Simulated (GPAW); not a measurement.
Wanted: an ASE script for a GPAW 26.7.0 run.

| Quantity | Value |
| --- | --- |
| Task | equation of state |
| Functional | LDA |
| Potentials or basis | the program's PAW data sets (release 1.2.1) made for this functional |
| Cutoff | 600 eV |
| Basis | pw |
| k mesh | 6 × 6 × 3 |
| Occupations | fermi-dirac, width 0.05 eV |
| Spin | no spin polarisation |
| Maxiter | 150 |
| Eos scales | [0.94, 0.96, 0.98, 1.0, 1.02, 1.04, 1.06] |

Crystal: Cd2SeS.

```
Cd Se S
1.0
     4.29765    0.00000    0.00000
    -2.14883    3.72188    0.00000
     0.00000    0.00000    7.00787
Cd Se S
2 1 1
Cartesian
  0.0000 2.4813 0.0676
  0.0000 0.0000 3.4354
  0.0000 2.4813 4.3851
  0.0000 0.0000 0.8576
```

The cell comes from a database or a generator and needn't be the stable form of this composition.

The input as run:

run.py

```python
from ase import Atoms
from ase.eos import EquationOfState
from ase.io import Trajectory
from ase.units import GPa
from gpaw import GPAW, PW

atoms = Atoms(['Cd', 'Cd', 'Se', 'S'],
              cell=[[4.2976524075, 0.0, 0.0],
                    [-2.1488262038, 3.7218761616, 0.0],
                    [0.0, 0.0, 7.0078730001]],
              scaled_positions=[[0.3333333333, 0.6666666667, 0.009644],
                                [0.0, 0.0, 0.490227],
                                [0.3333333333, 0.6666666667, 0.625746],
                                [0.0, 0.0, 0.122382]],
              pbc=True)

traj = Trajectory('eos.traj', 'w')
volumes, energies = [], []
for x in [0.94, 0.96, 0.98, 1.0, 1.02, 1.04, 1.06]:
    a = atoms.copy()
    a.set_cell(atoms.cell * x**(1 / 3), scale_atoms=True)
    calc = GPAW(mode=PW(600),
                xc='LDA',
                kpts={'size': (6, 6, 3), 'gamma': True},
                occupations={'name': 'fermi-dirac', 'width': 0.05},
                nbands=31,
                convergence={'density': 1e-05, 'energy': 1e-05},
                maxiter=150,
                txt=f'eos-{x:.2f}.txt')
    a.calc = calc
    energies.append(a.get_potential_energy(force_consistent=True))
    volumes.append(a.get_volume())
    p = -a.get_stress()[:3].mean() / GPa
    calc.write(f'eos-{x:.2f}.gpw')
    traj.write(a)
    print(f'{x:.2f} {volumes[-1]:10.4f} A^3 {energies[-1]:14.6f} eV {p:9.3f} GPa', flush=True)

v0, e0, B = EquationOfState(volumes, energies, eos='birchmurnaghan').fit()
print(f'V0 = {v0:.4f} A^3, E0 = {e0:.6f} eV, B0 = {B / GPa:.2f} GPa')
```

Potentials or basis: the program's PAW data sets (release 1.2.1) made for this functional, pw.

Run with:

```bash
$ OMP_NUM_THREADS=1 python run.py
```

Results of the run:

```yaml
Equilibrium_volume: "25.38 Å³/atom (rough: see the caveat)"
Bulk_modulus_at_fixed_shape_and_positions: 63 GPa (rough)
```

Caveat: the minimum lies near or beyond the end of the volumes run; the cell was scaled at fixed shape and fractional positions, which overstates the stiffness of a crystal with free parameters, most of all of layers and chains.

It took 3.9 min on 1 thread of Arm Neoverse V1 (shared host), peak memory 0.38 GiB.
